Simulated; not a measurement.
How far is PAW off for LuTe?

```xyz
2
Lattice="0.0000 2.9805 2.9805 2.9805 0.0000 2.9805 2.9805 2.9805 0.0000" Properties=species:S:1:pos:R:3 pbc="T T T"
Lu    0.0000    0.0000    0.0000
Te    2.9805    2.9805    2.9805
```

Atom numbers follow the list: Lu1, Te2.

The conventional cell has a = 5.961 Å, b = 5.961 Å, c = 5.961 Å, α = 90.00°, β = 90.00°, γ = 90.00°. Lu (atom 1) has 6 Te at 2.98 Å as nearest neighbours. Around Te (atom 2) lie 6 Lu at 2.98 Å.

The cell is COD entry 1538178, as deposited and not checked against the literature; nothing was relaxed.

No spin–orbit coupling, which matters for the heavy atoms here.

Levels of theory: DFT, PBE, PAW with the program's default frozen-core files, scalar-relativistic; DFT, PBE, all-electron PAW with datasets made for the crystal, scalar-relativistic; DFT, PBE, all-electron LAPW, scalar-relativistic.

For PAW: a Γ-centred 12×12×12 k mesh, Fermi–Dirac smearing of 0.03 eV, cutoff 420 eV, no spin polarisation. The crystal-made all-electron datasets (AE datasets) take a cutoff of 340 eV at this cell. LAPW targets a basis error of 1 meV/atom. The runs share mesh, smearing and spin set-up. Plane-wave (PAW) pressures include the program's estimate of the Pulay term.

Stress and pressure are positive in compression.

Levels count from the Fermi level.

```
                      quantity     PAW  AE datasets    LAPW
                pressure (GPa)    3.01         3.02    3.02
highest filled level at Γ (eV)  -0.279       -0.279  -0.279
highest filled level at U (eV)  -0.702       -0.702  -0.702
  lowest empty level at U (eV)   1.674        1.674   1.674
```

PAW's pressure differs from the LAPW value by about 0.01 GPa or less. Datasets made for the crystal and LAPW share parts of one code, so their agreement isn't an independent check.

Run times: 3 timed runs behind this (inputs of 2 atoms) took 15 to 27 s of wall time each, on one thread of Intel Xeon 6975P-C (Granite Rapids). Launch command: `dft run input.yaml --threads 1 --pin off --max-ram 2048MiB --backend cpu --events-out ev --progress --plain --runs-dir out`. The hosts were shared with other jobs. The program was a development build.
